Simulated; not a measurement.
## A series in volume ratio on LaH3

Plane-wave density functional theory, PAW datasets, Gaussian smearing 0.05 eV: equation of state, the given cell scaled in volume with shape and atoms relaxed at each volume. The results are calculated, by an electronic-structure code.

The cell before it is scaled or strained (space group I4/mmm, No. 139):
```
LaH3
1.0
     -1.9636     1.9636     2.8015
      1.9636    -1.9636     2.8015
      1.9636     1.9636    -2.8015
H La
3 1
Direct
  0.75000 0.25000 0.50000
  0.25000 0.75000 0.50000
  0.50000 0.50000 0.00000
  0.00000 0.00000 0.00000
```

Settings of every row: paw set soft_2; functional r2SCAN; spin treatment none; moment partition spheres; spin axis none; wave cutoff 500 eV; k mesh 12x12x12; symmetry use detected.

Atom hubbard u: 0 on all atoms.

Limits: the cell comes from a prototype or a list of computed structures and needn't be the stable phase.

```
row  volume ratio  V (Å³/atom)  energy above given cell (meV per atom)  pressure (GPa)
  1          0.96        10.37                                       ?               ?
  2          0.98       10.586                                    1.26             1.8
  3             1       10.802                                       0            0.09
  4          1.02       11.018                                    0.94          -1.464
  5          1.04       11.234                                    3.88          -2.878
  6          1.07       11.558                                   11.66          -4.762
```

Question: what energy above given cell and pressure should row 1 give?

Worked fit of energy above given cell. Take u = (V_r/V)^(2/3) − 1 with V_r = 11.018 Å³ an atom, which is twice the finite (Eulerian) strain; such expansions in the strain, on which the Birch-Murnaghan equation of state is built, carry the rest volume and the bulk modulus. The shown rows have u = 0.02702, 0.01329, 0, -0.01286, -0.03139. Least squares give energy above given cell = 0.938 − 151.5 × u + 6052.5 × u² meV per atom; a straight line predicts inner rows, each left out in turn, worse (root mean square 2.4 against 0.0092 meV per atom). The rows lie off it by 0.00, 0.01, 0.00, -0.01, 0.00. Its lowest point lies at u = 0.0125, or V = 10.81 Å³ an atom, and the curvature there gives the bulk modulus with shape and atoms relaxed, B = (4/9)(1 + u)² E″(u)/V = 81.7 GPa. The withheld row has u = 0.04124, so the fit gives 0.938 − 151.5 × (0.04124) + 6052.5 × (0.04124)² = 4.98 meV per atom.

The calculation gave 4.94 meV per atom. The fit lies 0.04 meV per atom (0.34 % of the column's range) above it; its largest miss of a shown row is 0.01 meV per atom. This row lies beyond the range of the fit.

Worked fit of pressure. Take u = (V_r/V)^(2/3) − 1 with V_r = 11.018 Å³ an atom, which is twice the finite (Eulerian) strain; such expansions in the strain, on which the Birch-Murnaghan equation of state is built, carry the rest volume and the bulk modulus. The shown rows have u = 0.02702, 0.01329, 0, -0.01286, -0.03139. Least squares give pressure = −1.4642 + 113.497 × u + 269.35 × u² GPa; a straight line predicts inner rows, each left out in turn, worse (root mean square 0.11 against 0.002 GPa). The rows lie off it by 0.001, -0.002, 0.000, 0.001, -0.001. The pressure vanishes at u = 0.0125, or V = 10.81 Å³ an atom, and there the bulk modulus with shape and atoms relaxed is B = −V dP/dV = (2/3)(1 + u) dP/du = 81.2 GPa. The withheld row has u = 0.04124, so the fit gives −1.4642 + 113.497 × (0.04124) + 269.35 × (0.04124)² = 3.675 GPa.

The calculation gave 3.681 GPa. The fit lies 0.006 GPa (0.071 % of the column's range) below it; its largest miss of a shown row is 0.002 GPa. This row lies beyond the range of the fit.

Wall times with 4 atoms in the input, where recorded: r2SCAN fixed-volume relaxation (5 runs), 5.9 to 6.5 s each; r2SCAN single point, 15 s. They ran on 4 threads of Arm Neoverse V2. Launch command: `dft run input.yaml --threads 4 --pin off --max-ram 7168MiB --backend cpu --events-out ev --progress --plain --runs-dir out`. Each time covers all that its run computed. The hosts were shared with other jobs. The program was a development build.
